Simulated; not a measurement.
**CaIrSi3: a workflow**

**What was measured.** “Crystallographic and superconducting properties of the fully-gapped noncentrosymmetric 5d-electron superconductors CaMSi3 (M=Ir, Pt)”, 2010, arxiv:1006.4807 reports, for a powder of CaIrSi3 at 100 K: lattice constant a 4.18327 ± 0.00002 Å; lattice constant c 9.87278 ± 0.00007 Å.

Level of theory: DFT, PBE, scalar-relativistic, no spin polarisation; plane waves to 420 eV with PAW datasets, Γ-centred 10×10×10 mesh, 0.05 eV Gaussian smearing. The datasets are the program's generated set soft_2.

The chain of runs began from a structure of the Materials Project database, expanded in volume; all values here are this work's own. Such entries can be computed or ordered models and not known phases.

The start:

```yaml
crystal:
  lattice:
    - [-2.09450, 2.09450, 4.94328]
    - [2.09450, -2.09450, 4.94328]
    - [2.09450, 2.09450, -4.94328]
  atoms:
    - { symbol: Ca, position: [0.99997, 0.99997, 0.00000] }
    - { symbol: Ir, position: [0.64712, 0.64712, 0.00000] }
    - { symbol: Si, position: [0.40895, 0.40895, 0.00000] }
    - { symbol: Si, position: [0.25904, 0.75904, 0.50000] }
    - { symbol: Si, position: [0.75904, 0.25904, 0.50000] }
```

The steps in volume:

```
run  level    k-mesh                    kind  V (Å³/atom)  P (GPa)  E − E(final) (meV/atom)  gap on the mesh (eV)
  1    PBE  10×10×10  cell and atoms relaxed        17.60      0.0                      0.0                 metal
```

Cell and atoms are those of this level's equilibrium.

The final structure (symmetry read at 0.01 Å). Symmetry: I4mm, No. 107, tetragonal system. The conventional cell has a = 4.216 Å, b = 4.216 Å, c = 9.902 Å, α = 90.00°, β = 90.00°, γ = 90.00°. Ca (site symmetry 4mm) is surrounded by 12 Si at 3.12 to 3.32 Å and 5 Ir at 3.32 to 3.49 Å. Around Ir (site symmetry 4mm) lie 5 Si at 2.36 to 2.38 Å. Si (site symmetry 4mm) is surrounded by 1 Ir at 2.36 Å and 4 Si at 2.58 Å. Si (site symmetry 2mm) has 2 Ir at 2.38 Å and 2 Si at 2.58 Å as nearest neighbours. (Neighbours are counted to 15 % beyond the shortest distance.)

At the final geometry the gap, band path included, is zero (metallic). The equation of state gives B0 = 109 GPa and B0′ = 4.4. Against the elements' standard states, run alike and uncorrected, the formation energy is -0.63 eV/atom. The runs in the table took roughly 2 core-minutes.

**Why it comes out so.**

With 39 valence electrons in the calculation's cell and no magnetic order, the bands, two electrons each, can't all be full or empty: band theory demands a metal. (Only strong correlation, outside this picture, could make a Mott insulator of it.)

**Against experiment.** Measured lattice constant a of CaIrSi3: 4.18327 Å (100 K; powder; “Crystallographic and superconducting properties of the fully-gapped noncentrosymmetric 5d-electron superconductors CaMSi3 (M=Ir, Pt)”, 2010, arxiv:1006.4807). This calculation gives 4.216 Å (+0.8 %). A measured lattice constant c of CaIrSi3 is 9.87278 Å (100 K; powder; “Crystallographic and superconducting properties of the fully-gapped noncentrosymmetric 5d-electron superconductors CaMSi3 (M=Ir, Pt)”, 2010, arxiv:1006.4807); the calculated 9.902 Å misses it by +0.3 %. The calculation is for a static lattice, without zero-point motion or thermal expansion.

No spin–orbit coupling, a notable omission for heavy elements. Spin polarisation wasn't tried.

Hardware for the timed runs behind this: 4 threads of Arm Neoverse V2. The hosts were shared, and the program was a development build.
